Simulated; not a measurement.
Runs of the program on NbW. It takes space group Cmmm (No. 65, orthorhombic). Conventional cell: a = 3.235 Å, b = 4.547 Å, c = 4.598 Å, α = 90.00°, β = 90.00°, γ = 90.00°. W (site symmetry mmm) has 4 W at 2.79 Å and 4 Nb at 2.81 Å as nearest neighbours. Around Nb (site symmetry mmm) lie 4 Nb at 2.79 Å and 4 W at 2.81 Å. The cell comes from a database or a generator and needn't be the stable form of this composition.

```csv
task,level,spin,k mesh,cutoff (eV),points for each segment of the path,mesh quality,gap on the mesh (eV),pressure (GPa)
projected density of states,HSE06,off,6 × 6 × 4,420,-,coarse,none,-4.4
projected density of states,PBE0,off,6 × 6 × 4,420,-,coarse,none,-4.7
band structure,PBEsol,"SOC, no magnetisation",10 × 10 × 6,420,14,not flagged,none,(b)
band structure,PBEsol,off,10 × 10 × 6,420,14,not flagged,none,-6.8
projected density of states,LDA,off,6 × 6 × 4,420,-,coarse,none,-11.6
projected density of states,PBEsol,off,6 × 6 × 4,420,-,coarse,none,(a)
projected density of states,r2SCAN,off,6 × 6 × 4,500,-,coarse,none,-2.4
```

Alike in all rows: potentials or basis built-in PAW; cell as given; smearing fermi-dirac 0.05 eV.

Question: Estimate the missing entries.

Answer: (a) -7.0; (b) -6.6.

Caveats: some runs use coarse meshes; the PAW data sets come from PBE, with cores solved anew for the run's functional, which leaves a small shift of forces and pressure; the density of states is complete only up to the lowest level of the last band computed (some runs); the thresholds are loose for stress (some runs); spin-orbit coupling is left out, which moves the levels of the heavy elements (some runs).

A k mesh can miss the band edges, and rows without SOC leave out spin-orbit coupling on Nb, W.

A gap of «none» marks a metal or a gap under the smearing width.

Time and hardware: 7 timed runs behind this (inputs of 2 atoms) needed 1.9 to 30 s of wall time each (median 4 s), on 2 threads of Arm Neoverse V1. For example: PBEsol band structure, 4 s; PBEsol band structure with spin-orbit coupling, 30 s. Launch command: `dft run input.yaml --threads 2 --pin off --max-ram 5632MiB --backend cpu --events-out ev --progress --plain --runs-dir out`. Each time covers all that its run computed. The hosts were shared, so the times are rough. The program was a development build.
